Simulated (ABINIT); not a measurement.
Crystal: TaC.

```xyz
2
Lattice="0.0000 2.2230 2.2230 2.2230 0.0000 2.2230 2.2230 2.2230 0.0000" Properties=species:S:1:pos:R:3 pbc="T T T"
Ta    0.0000    0.0000    0.0000
C     2.2230    2.2230    2.2230
```

Base run:

- Program: ABINIT 10.8.3 (patched build)
- Functional: PBE
- Potentials or basis: JTH PAW PBE v2.0
- Cutoff: 544 eV
- k mesh: 10 × 10 × 10
- Occupations: fermi-dirac, width 0.05 eV
- Spin: spin-orbit coupling, no magnetisation

Its results: band gap on the k mesh none (metal or under the smearing width); pressure 6.8 GPa.

Task: The run is repeated on the same cell with these changes: functional from PBE to PBEsol. What comes out?

Result: Band gap on the k mesh none (metal or under the smearing width); pressure -1.1 GPa.

PBEsol binds more tightly than PBE, so the same cell stands under less pressure.

Caveats: the PAW data sets were made with another functional, which shifts forces and pressure a little (some runs).

Wall time of the runs with 2 atoms in the input: PBEsol band structure with spin-orbit coupling, 2.7 min; PBE band structure with spin-orbit coupling, 2.8 min. They ran on one thread of Arm Neoverse V1. Each time covers all that its run computed. The hosts were shared, so the times are rough.
